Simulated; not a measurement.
# Compressing NaMgAs: a fit and a missing row

NaMgAs, P4/nmm, a = 4.421 Å, c = 7.186 Å. The structure is a COD entry; whether it is the stable form wasn't checked. The program: PBE, PAW, 420 eV, Γ-centred 6×6×4 mesh on 6 atoms, Gaussian smearing 0.02 eV; no spin polarisation. Shape and atoms are relaxed at each volume; pressure is positive in compression.

```
V (Å³/atom) P (GPa)
     20.597        ?
     21.299     3.83
     22.001     2.35
     22.703     1.09
     23.405     0.00
     24.107    -0.92
     24.810    -1.72
     25.746    -2.59
```

Q: Take V0 = 23.405 Å³/atom, fit the third-order Birch–Murnaghan form to the other rows, and predict the missing pressure.

A: With the Eulerian strain f = ½[(V0/V)^(2/3) − 1] and y = P/[3f(1 + 2f)^(5/2)], the form is the line y = B0 + 1.5 B0 (B0′ − 4) f. Rows (f, y): 0.03244, 33.6; 0.02105, 33.6; 0.01025, 33.7; -0.00975, 33.0; -0.01906, 33.1; -0.03079, 32.9. Means f = 0.0006900, y = 33.317; Σ(Δf)² = 0.003004, ΣΔfΔy = 0.03913; the slope is their ratio. y = 33.31 + 13.03 f GPa, so B0 = 33.3 GPa and B0′ = 4 + 2 × (13.03)/(3 × 33.31) = 4.26. At V = 20.597, f = 0.04447, y = 33.89 and P = 5.59 GPa. The run gave 5.56 GPa, so the fit is 0.03 GPa too high, a small miss on the scale of the series.

Cost: 8 runs of about 5.3 core-minutes in all, on Arm Neoverse V1 (shared hosts).